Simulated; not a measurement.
Sr3BiN (Pm-3m) from a database structure was relaxed with 4 functionals, cell and atoms free, the symmetry of the start kept (meshes: PBE 4×4×4, r2SCAN 4×4×4, PBEsol 4×4×4, LDA 4×4×4). Calculated for a static, non-magnetic cell.

The PBEsol result:
```xyz
5
Lattice="5.1729 0.0000 0.0000 0.0000 5.1729 0.0000 0.0000 0.0000 5.1729" Properties=species:S:1:pos:R:3 pbc="T T T"
Sr    2.5865    2.5865    0.0000
Sr    0.0000    2.5865    2.5865
Sr    2.5865    0.0000    2.5865
Bi    0.0000    0.0000    0.0000
N     2.5865    2.5865    2.5865
```

The symmetry is Pm-3m (No. 221, cubic); a = 5.173 Å in the conventional setting, 27.68 Å³ an atom. Sr has 2 N at 2.59 Å and 4 Bi at 3.66 Å; Bi has 12 Sr at 3.66 Å; N has 6 Sr at 2.59 Å.

Task: Order the functionals by the relaxed volume, smallest first.
A. PBEsol
B. r2SCAN
C. PBE
D. LDA

Result: D (26.66 Å³/atom), A (27.68 Å³/atom), B (28.52 Å³/atom), C (28.95 Å³/atom).

Task: How does the cell change with PBE?

Result: a = 5.251 Å; the volume differs by +4.6 % from PBEsol's. Around Sr lie 2 N at 2.63 Å and 4 Bi at 3.71 Å; around Bi lie 12 Sr at 3.71 Å; around N lie 6 Sr at 2.63 Å.

Task: How does the cell change with r2SCAN?

Result: a = 5.224 Å; the volume differs by +3.0 % from PBEsol's. Sr is surrounded by 2 N at 2.61 Å and 4 Bi at 3.69 Å; Bi is surrounded by 12 Sr at 3.69 Å; N is surrounded by 6 Sr at 2.61 Å.

Task: Held at the r2SCAN cell, what mean stress do LDA and PBE find, and does its sign point to their own minimum?

Result: Yes. LDA -3.09 GPa, and its relaxed volume is -6.5 % from r2SCAN's; PBE +0.66 GPa, and its relaxed volume is +1.5 % from r2SCAN's. Compression counts positive, so a positive stress asks for a larger cell.

Wall times with 5 atoms in the input: LDA single point, 1.4 s; PBE band structure, 2 s; PBE relaxation, 2.5 s; PBEsol relaxation, 2.8 s; LDA relaxation, 4.1 s; r2SCAN relaxation, 5.7 s. They ran on 4 threads of Intel Xeon Platinum 8488C (Sapphire Rapids). Launch command: `dft run input.yaml --threads 4 --pin off --max-ram 5529MiB --backend cpu --events-out ev --progress --plain --runs-dir out`. This isn't a like-for-like benchmark. The hosts were shared with other jobs. The program was a development build.
